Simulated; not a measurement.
## InPt3 (Yixunite) under changes of volume

One of the cells (15.856 Å³/atom); the others are scaled copies at fixed shape and fractional positions:

```
CELL_PARAMETERS angstrom
3.98800 0.00000 0.00000
0.00000 3.98800 0.00000
0.00000 0.00000 3.98800
ATOMIC_POSITIONS crystal
Pt 0.50000 0.00000 0.50000
Pt 0.00000 0.50000 0.50000
Pt 0.50000 0.50000 0.00000
In 0.00000 0.00000 0.00000
```

| Quantity | Value |
| --- | --- |
| Program | unnamed code |
| Functional | r2SCAN |
| Potentials or basis | built-in PAW |
| Cutoff | 500 eV (not typed: the program's choice for these potentials) |
| k mesh | 7 × 7 × 7 |
| Occupations | fermi-dirac, width 0.05 eV |
| Spin | no spin polarisation |

| volume (Å³/atom) | energy over the lowest point (meV/atom) | pressure (GPa) |
| --- | --- | --- |
| 14.905 | ? | ? |
| 15.222 | 43.26 | 15.6 |
| 15.539 | 18.31 | 9.8 |
| 15.856 | 4.32 | 4.6 |
| 16.174 | 0.00 | 0.0 |
| 16.491 | 4.23 | -4.1 |
| 16.808 | 16.00 | -7.6 |

What does the run at 14.905 Å³/atom give?

Energy over the lowest point 80.57 meV/atom; pressure 22.3 GPa.

Worked out: A Birch-Murnaghan fit of order 3 (a polynomial in V^(-2/3)) to the other rows has its minimum at 16.17 Å³/atom with B0 = V·E''(V) = 220 GPa and B' = 5.4. It gives 80.62 meV/atom at 14.905 Å³/atom, against the run's 80.57, and -dE/dV = 22.3 GPa, against 22.3.

Energies are extrapolated to zero smearing.

Caveats: the PAW data sets come from PBE, with cores solved anew for the run's functional, which leaves a small shift of forces and pressure.

Timing: 7 timed runs behind this (r2SCAN single point; inputs of 4 atoms) took 2.9 to 4.3 s of wall time each (median 3.2 s), on 2 threads of AMD EPYC 7R43 (Zen 3). Launch command: `dft run input.yaml --threads 2 --pin off --max-ram 5632MiB --backend cpu --events-out ev --progress --plain --runs-dir out`. The hosts were shared with other jobs. The program was a development build.
